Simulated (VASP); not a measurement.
Write the native input for VASP 6.6.1 that does the following.

- Task: relaxation of cell and atoms
- Functional: LDA
- Potentials or basis: VASP PAW LDA potentials, release 64 (Li_sv, Ta_pv, O)
- Cutoff: 600 eV
- k mesh: 6 × 6 × 6
- Occupations: gaussian, width 0.03 eV
- Spin: no spin polarisation
- Further INCAR settings: ALGO = Normal; EDIFF = 1e-07; IBRION = 2; EDIFFG = -0.005; NSW = 90; ISIF = 3

The structure of LiTaO3 lies in POSCAR:

```
LiTaO3                                  
1.0
    2.5378147263      1.4652080154      4.5557908076
   -2.5378147263      1.4652080154      4.5557908076
   -0.0000000000     -2.9304160307      4.5557908076
  Li              Ta              O             
     2     2     6
Direct
     0.2834092125543312    0.2834092125543312    0.2834092125543312
     0.7834092125543312    0.7834092125543312    0.7834092125543312
     0.9991232186135992    0.9991232186135992    0.9991232186135992
     0.4991232186135994    0.4991232186135994    0.4991232186135994
     0.1124445320575109    0.3719408535983018    0.7241821831762598
     0.7241821831762598    0.1124445320575109    0.3719408535983018
     0.3719408535983018    0.7241821831762598    0.1124445320575110
     0.2241821831762598    0.8719408535983015    0.6124445320575108
     0.8719408535983015    0.6124445320575108    0.2241821831762599
     0.6124445320575108    0.2241821831762599    0.8719408535983015
```

These files were run (other wordings do the same):

INCAR

```
SYSTEM = LiTaO3
PREC = Accurate
ENCUT = 600
EDIFF = 1E-7
ISMEAR = 0
SIGMA = 0.03
LREAL = .FALSE.
LASPH = .TRUE.
NELM = 80
ALGO = Normal
ISIF = 3
LWAVE = .FALSE.
LCHARG = .FALSE.
GGA = CA
IBRION = 2
NSW = 90
EDIFFG = -0.005
KPAR = 4
```

KPOINTS

```
regular mesh
0
G
  6 6 6
  0 0 0
```

Potentials or basis: VASP PAW LDA potentials, release 64 (Li_sv, Ta_pv, O).

Run with:

```console
$ cat potpaw_LDA.64/Li_sv/POTCAR potpaw_LDA.64/Ta_pv/POTCAR potpaw_LDA.64/O/POTCAR > POTCAR
$ mpirun -np 4 vasp_std > vasp.out
```

It gave:

```json
{
  "Relaxed volume": "10.17 Å³/atom",
  "Relaxed cell": "a = 5.419 Å, b = 5.419 Å, c = 5.419 Å, α = 55.86°, β = 55.86°, γ = 55.86°",
  "Space group after relaxing (to 0.05 Å)": "R3c (No. 161)",
  "Energy gained by relaxing": "0.0 meV/atom",
  "Ionic steps": "6",
  "Pressure after relaxing": "0.0 GPa",
  "Band gap on the k mesh": "3.74 eV, indirect (least direct gap 3.77 eV)"
}
```

Caveat: the cutoff is under 1.25 times the usual one of these potentials, so pressure, stress and relaxed cells hold a basis-set (Pulay) error; spin-orbit coupling is left out, which moves the levels of the heavy elements.

Run time: 2.2 min on 4 MPI ranks on Intel(R) Xeon(R) Platinum 8259CL CPU @ 2.50GHz (Skylake/Cascade Lake), on a shared host, peak memory 0.35 GiB a rank.
